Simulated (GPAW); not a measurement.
# FeO: equation of state with r2SCAN

Crystal: FeO.

```
CELL_PARAMETERS angstrom
-1.60210 1.60210 2.08339
1.60210 -1.60210 2.08339
1.60210 1.60210 -2.08339
ATOMIC_POSITIONS crystal
Fe 0.00000 0.00000 0.00000
O 0.50000 0.50000 0.00000
```

The cell comes from a database or a generator and needn't be the stable form of this composition.

* Program: GPAW 26.7.0
* Task: equation of state
* Functional: r2SCAN
* Potentials or basis: GPAW PAW data sets (gpaw-data 1.2.1)
* Cutoff: 800 eV
* Basis: pw
* k mesh: 8 × 8 × 8
* Occupations: fermi-dirac, width 0.05 eV
* Spin: collinear spin, ferromagnetic start
* Starting moments: [3.0, 0.0] μB
* Ranks: 4
* Maxiter: 150
* Eos scales: [0.94, 0.96, 0.98, 1.0, 1.02, 1.04, 1.06]

```
Equilibrium volume                        : 9.97 Å³/atom (rough: see the caveat)
Bulk modulus at fixed shape and positions : 211 GPa (rough)
```

Energy against volume, from the lowest point:
| volume (Å³/atom) | energy (meV/atom) |
| --- | --- |
| 10.053 | 0.00 |
| 10.267 | 4.96 |
| 10.481 | 14.63 |
| 10.695 | 28.40 |
| 10.909 | 45.84 |
| 11.123 | 66.34 |
| 11.337 | 88.98 |

It took 5.1 min on 4 MPI ranks on Arm Neoverse V2, with other jobs on the host, peak memory 0.63 GiB a rank.

Caveat: the minimum lies near or beyond the end of the volumes run; the cell was scaled at fixed shape and fractional positions, which overstates the stiffness of a crystal with free parameters, most of all of layers and chains; the PAW data sets were made with another functional, which shifts forces and pressure a little.
